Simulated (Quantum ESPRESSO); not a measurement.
**KMnF3 under changes of volume**

One of the cells (14.705 Å³/atom); the others are scaled copies at fixed shape and fractional positions:

```
Mn K F
1.0
     4.18930    0.00000    0.00000
     0.00000    4.18930    0.00000
     0.00000    0.00000    4.18930
Mn K F
1 1 3
Direct
  0.00000 0.00000 0.00000
  0.50000 0.50000 0.50000
  0.00000 0.00000 0.50000
  0.00000 0.50000 0.00000
  0.50000 0.00000 0.00000
```

```yaml
Program: Quantum ESPRESSO 7.5
Functional: LDA
Potentials_or_basis: GBRV 1.5 LDA
Cutoff: 612 eV
Density_cutoff: 4898 eV
k_mesh: 6 × 6 × 6
Occupations: fermi-dirac, width 0.05 eV
Spin: collinear spin, ferromagnetic start
Starting_moments: "[4.0, 0.0, 0.0, 0.0, 0.0] μB"
```

| volume (Å³/atom) | energy over the lowest point (meV/atom) | pressure (GPa) | gap on the mesh (eV) |
| --- | --- | --- | --- |
| 13.822 | 0.00 | -0.5 | 0.73 |
| 14.116 | 2.02 | -2.2 | 0.77 |
| 14.411 | 6.83 | -3.6 | 0.82 |
| 14.705 | 14.20 | -4.9 | 0.86 |
| 14.999 | 23.77 | -6.0 | 0.90 |
| 15.293 | 35.28 | -7.0 | 0.93 |
| 15.587 | ? | ? | ? |

Problem. What does the run at 15.587 Å³/atom give?

Solution. Energy over the lowest point 48.51 meV/atom; pressure -7.9 GPa; gap on the mesh 0.97 eV.

Worked out: A Birch-Murnaghan fit of order 3 (a polynomial in V^(-2/3)) to the other rows has its minimum at 13.78 Å³/atom, just outside them, with B0 = V·E''(V) = 83 GPa and B' = 4.7. It gives 48.54 meV/atom at 15.587 Å³/atom, against the run's 48.51, and -dE/dV = -7.7 GPa, against -7.9. A straight line through the other rows of the gap, of slope 2.02 eV per unit of ln V, extrapolates to 0.97 eV, against the run's 0.97.

Energies are extrapolated to zero smearing.

Caveats: a cell with one magnetic atom can't hold antiferromagnetic order, which such compounds often take.

A mesh can miss the band edges.

Run times: 7 timed runs behind this (LDA single point; inputs of 5 atoms) needed 23 to 28 s of wall time each (median 24 s), on 2 MPI ranks of Intel Xeon 6975P-C (Granite Rapids). Launch command: `OMP_NUM_THREADS=1 mpirun -n 2 pw.x -nk 2 -in pw.in > pw.out`. The hosts were shared with other jobs.
